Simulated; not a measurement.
A calculation with the unnamed code. Plane-wave DFT: natural occupations of the f shells on orthogonalised atomic orbitals at the end of the run, rising, by spin; atoms or cell relaxed as the task says.

```
cell
1.0
    -3.9177    3.9177    0.0000
     3.9177    3.9177    0.0000
     0.0000    0.0000   -6.9153
Co Gd Y Si
4 2 2 4
Direct
  0.9948 0.0010 0.0002
  0.5005 0.4947 0.9974
  0.9909 0.4949 0.9958
  0.4983 0.9986 0.0020
  0.2486 0.2495 0.6760
  0.7487 0.7489 0.6754
  0.7487 0.2482 0.3176
  0.2514 0.7488 0.3236
  0.7561 0.7495 0.1837
  0.2519 0.2481 0.1852
  0.7507 0.2509 0.8228
  0.2518 0.7442 0.8211
```

Starting moments (μB): Co number 1 -0.16, Co number 2 -0.16, Co number 3 -0.16, Co number 4 -0.16, Gd number 1 7, Gd number 2 7; others 0.

- cell charge: 0 e
- spin: collinear
- scf start: atoms
- lower state search: off
- functional: PBE
- wave cutoff: 420 eV
- k mesh: 4, 4, 4
- k shift: 0, 0, 0 mesh steps
- gaussian smearing: 0.05 eV
- task: relax cell and atoms

Results:

| shell atom | shell element | shell spin | shell occupation 1 (e) | shell occupation 2 (e) | shell occupation 3 (e) | shell occupation 4 (e) | shell occupation 5 (e) | shell occupation 6 (e) | shell occupation 7 (e) |
| --- | --- | --- | --- | --- | --- | --- | --- | --- | --- |
| 5 | Gd | up | 1 | 1 | 1 | 1 | 1 | 1 | 1 |
| 5 | Gd | down | 0.01 | 0.01 | 0.01 | 0.01 | 0.02 | 0.02 | 0.02 |
| 6 | Gd | up | 1 | 1 | 1 | 1 | 1 | 1 | 1 |
| 6 | Gd | down | 0.01 | 0.01 | 0.01 | 0.01 | 0.02 | 0.02 | 0.02 |

Caveats: Gd without a U keeps its half-filled shell, but its 4f levels lie too near the Fermi level; occupations loosely converged; open f or d shells may hold a state above the lowest.

Run time: the PBE cell relaxation behind this (12 atoms in its input) needed 3.1 min (wall time) on 8 threads of Arm Neoverse V2, with a peak memory of 1.9 GiB. Command: `dft run input.yaml --threads 8 --pin off --max-ram 14336MiB --backend cpu --events-out ev --progress --plain --runs-dir out`. The host was shared, and the program was a development build.
